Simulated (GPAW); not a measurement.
Write an ASE script for GPAW 26.7.0 that does the following.

| Property | Result |
| --- | --- |
| Task | single point |
| Functional | AM05 |
| Potentials or basis | PAW data sets generated in the run's folder for this functional |
| Cutoff | 600 eV |
| Basis | pw |
| k mesh | 10 × 10 × 6 |
| Occupations | fermi-dirac, width 0.05 eV |
| Spin | no spin polarisation |
| Maxiter | 150 |

TiMo:

```
Mo Ti
1.0
     1.59357   -2.36042    0.00000
     1.59357    2.36042    0.00000
     0.00000    0.00000    4.25072
Mo Ti
1 1
Direct
  0.00000 0.00000 0.00000
  0.50000 0.50000 0.50000
```

The cell comes from a database or a generator and needn't be the stable form of this composition.

These files were run (other wordings do the same):

run.py

```python
from ase import Atoms
from ase.dft.bandgap import bandgap
from ase.io import write
from ase.units import GPa
from gpaw import GPAW, PW, setup_paths

setup_paths.insert(0, '.')

atoms = Atoms(['Mo', 'Ti'],
              cell=[[1.593572, -2.3604228448, 0.0],
                    [1.593572, 2.3604228448, 0.0],
                    [0.0, 0.0, 4.2507215034]],
              scaled_positions=[[0.0, 0.0, 0.0],
                                [0.5, 0.5, 0.5]],
              pbc=True)

calc = GPAW(mode=PW(600),
            xc='AM05',
            kpts={'size': (10, 10, 6), 'gamma': True},
            occupations={'name': 'fermi-dirac', 'width': 0.05},
            nbands=26,
            convergence={'density': 1e-05, 'energy': 1e-05},
            maxiter=150,
            txt='gpaw.txt')
atoms.calc = calc
energy = atoms.get_potential_energy()
forces = atoms.get_forces()
stress = atoms.get_stress()
calc.write('gs.gpw')
write('result.traj', atoms)
print(f'Energy: {energy:.6f} eV')
print('Forces (eV/A):')
print(forces.round(4))
print('Stress (GPa):', (stress / GPa).round(3))
print('Fermi level:', round(calc.get_fermi_level(), 4), 'eV')
print(f'Gap: {bandgap(calc)[0]:.4f} eV, direct: {bandgap(calc, direct=True)[0]:.4f} eV')
```

Potentials or basis: PAW data sets generated in the run's folder for this functional, pw.

The run is started by

```sh
$ gpaw-setup -f AM05 Mo Ti
$ OMP_NUM_THREADS=1 python run.py
```

It gave:

| Property | Result |
| --- | --- |
| Pressure | -7.2 GPa |
| Band gap on the k mesh | none (metal or under the smearing width) |

Run time: 41 s on 1 thread of Intel(R) Xeon(R) 6975P-C (Granite Rapids), with other jobs on the host, peak memory 0.22 GiB.
